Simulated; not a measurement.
**What DFT gives for Rb2GeF6**

```
CELL_PARAMETERS angstrom
5.80987 0.00000 0.00000
-2.90493 5.03149 0.00000
0.00000 0.00000 4.78166
ATOMIC_POSITIONS crystal
Rb 0.33330 0.66670 0.69500
Rb 0.66670 0.33330 0.30500
F 0.14400 0.85600 0.21300
F 0.14400 0.28800 0.21300
F 0.71200 0.85600 0.21300
F 0.85600 0.14400 0.78700
F 0.28800 0.14400 0.78700
F 0.85600 0.71200 0.78700
Ge 0.00000 0.00000 0.00000
```

Single point with r2SCAN, no spin polarisation. Cutoff 500 eV, PAW datasets, 5×5×6 Γ-centred k mesh, fermi-dirac filling (width 0.1 eV).

(1) Where is the largest force?

(2) Is it stable against the elements?

(3) Is there a gap, and of what kind?

(4) Is the cell too large or too small?

Origin: a database entry at a rescaled volume.

Run time, from a saved density: 83 s on 1 thread of Arm Neoverse V2, with other jobs on the host, peak memory 0.78 GiB. The time holds forces, stress, Bader, DOS, bands, ELF.

## Answers

(1) The largest is on F6 (and as large on other atoms): 1.03 eV/Å, components (-0.81, 0.47, -0.43). It makes 170° with the line to a nearest neighbour, Ge9 at 1.77 Å, pointing away from it.

(2) -2.99 eV an atom against the elements' usual phases (free molecules for gases, crystals otherwise, with no correction for O₂ or N₂), so it is bound against them; other compounds may still compete. Relaxing would lower it.

(3) The gap is 7.63 eV, indirect (the least direct gap found is 7.64 eV).

(4) The pressure is 3.9 GPa (compression positive), so with the atoms held at these fractions the cell would first expand; the forces are large, so a full relaxation may end otherwise. The principal stresses 3.0, 4.3, 4.3 GPa differ, so its shape would change too.
